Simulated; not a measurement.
# Ga: do energies and stresses tell the same story?

These are results of an electronic-structure code, DFT PBEsol, scalar-relativistic, plane waves, PAW, not measurements.

Plane waves to 420 eV, a k mesh through Γ of 20×20×20 on the computed 1-atom cell and Gaussian smearing (0.10 eV); no spin polarisation.

Relaxed cell: I4/mmm, a = 2.800 Å, b = 2.800 Å, c = 4.521 Å, α = 90.00°, β = 90.00°, γ = 90.00°, 1 atom in the primitive cell. This form isn't the element's structure at ambient conditions.

Energies at zero smearing and pressures from the stress tensor, at volumes with shape and atoms relaxed:
| V (Å³/atom) | E − E(first) (meV/atom) | P (GPa) |
| --- | --- | --- |
| 15.598 | 0.00 | 10.39 |
| 16.130 | -28.87 | 7.12 |
| 16.661 | -47.76 | 4.33 |
| 17.193 | -58.08 | 1.97 |
| 17.725 | -61.16 | -0.01 |
| 18.257 | -58.25 | -1.67 |
| 18.788 | -50.49 | -3.02 |
| 19.497 | -33.62 | -4.56 |

Task: Check P = −dE/dV between neighbouring volumes, and get the bulk modulus from the pressures alone.

Result: With 1 eV/Å³ = 160.2 GPa:
```tsv
middle V (Å³/atom)	−ΔE/ΔV (GPa)	mean P (GPa)
15.864	8.699	8.750
16.396	5.691	5.720
16.927	3.109	3.145
17.459	0.928	0.977
17.991	-0.877	-0.839
18.523	-2.337	-2.343
19.143	-3.812	-3.791
```

The two differ by 0.05 GPa at most. The mean of two end pressures misses the average over a step by about ΔV² P″/12, up to 0.04 GPa here; with that taken off 0.02 GPa remains. Around V = 17.725 Å³/atom, the two neighbours give B = −V ΔP/ΔV = 17.725 × 3.63 / 1.063 = 60.5 GPa, against B0 = 59.9 GPa from the Birch–Murnaghan fit of the energies.

Cost: 9 runs of about 10 core-minutes in all, on Intel Xeon Processor @ 2.50GHz (Skylake/Cascade Lake) (shared hosts).